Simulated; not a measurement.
Layered crystal of GaSe, relaxed:

```
Ga Se
1.0
     1.88625    1.08903    7.93431
    -1.88625    1.08903    7.93431
     0.00000   -2.17805    7.93431
Ga Se
2 2
Direct
  0.94848 0.94848 0.94848
  0.05114 0.05114 0.05114
  0.23246 0.23246 0.23246
  0.43391 0.43391 0.43391
```

All numbers below come from DFT PBE+D3(BJ), scalar-relativistic, plane waves, PAW. Settings: cutoff 420 eV, Γ-centred mesh 9×9×9 on the computed 4-atom cell, Gaussian smearing of 0.02 eV; no spin polarisation.

Q: What does it cost to take out one layer and relax it free-standing?

A: 19.2 meV/Å² (59 meV/atom). The layer's area changes by -0.1 %. The gap on the mesh goes from 0.96 eV to 2.06 eV. The layer is isolated along c and computed on a 9×9×1 mesh.

Gaps are read on the k meshes alone.

An odd mesh misses points on the zone edge, so a gap read on it can be too wide.

Time and hardware: of two of the runs behind this (PBE+D3(BJ) cell relaxation), the shorter took 2 min of wall time and the longer 2.5 min, on 1 to 2 threads of Arm Neoverse V2 or Intel Xeon at 2.5 GHz (Skylake/Cascade Lake). Shared hosts; development build.
